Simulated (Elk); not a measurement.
**LuTe with the speed of light scaled**

```yaml
crystal:
  lattice:
    - [0.00000, 2.98050, 2.98050]
    - [2.98050, 0.00000, 2.98050]
    - [2.98050, 2.98050, 0.00000]
  atoms:
    - { symbol: Lu, position: [0.00000, 0.00000, 0.00000] }
    - { symbol: Te, position: [0.50000, 0.50000, 0.50000] }
```

The cell is entry 1538178 of the Crystallography Open Database, unrelaxed.

All numbers are LDA results (with spin–orbit coupling) from Elk 11.2.3 (with local patches), with a Γ-centred 9×9×9 k mesh, Fermi–Dirac smearing of 0.054 eV, R·Kmax = 7.5, lmax = 8, sphere radii Lu 2.77, Te 2.57 bohr, no spin polarisation. Methods: all-electron APW+lo with Dirac cores.

Elk adds spin–orbit coupling in a second variation, which leaves splittings of heavy p states low (gaps of thallium halides came out 0.2 eV above those of Dirac's equation). Elk's basis wasn't converged run by run.

The speed of light is multiplied by the factor in the first column at a fixed cell: 100 is the non-relativistic limit, and factors under 1 make relativity stronger than in nature. Core levels are depths below the Fermi level (valence top where gapped).

```csv
c/c0,Lu 4s (eV),Lu 4p splitting (eV),"sphere electrons − Z, Lu"
0.9,502.2,?,-1.733
1,480.3,?,-1.731
1.5,435.5,21.38,?
2,421.9,11.55,-1.711
100,405.6,0.00,-1.701
```

Problem. Fill in "Lu 4p splitting (eV)" for the row "1".

Solution. 54.40.

Problem. What belongs in the row "1.5", column "sphere electrons − Z, Lu"?

Solution. -1.718.

Problem. What belongs in the row "0.9", column "Lu 4p splitting (eV)"?

Solution. 71.04.

Problem. How does the Lu 4p splitting scale with c?

Solution. From c/c0 = 0.9 to 2 it falls from 71.04 to 11.55 eV, a power of c^-2.27. First-order theory gives c^−2; the excess comes from higher orders in (Z/c)², which pull the p1/2 state in.

Cost: 5 timed runs behind this (inputs of 2 atoms) needed 2.9 to 3.4 min of wall time each (median 3.1 min), on one thread of Intel Xeon Platinum 8488C (Sapphire Rapids). Launch command: `OMP_NUM_THREADS=1 elk`. The hosts were shared, so the times are rough.
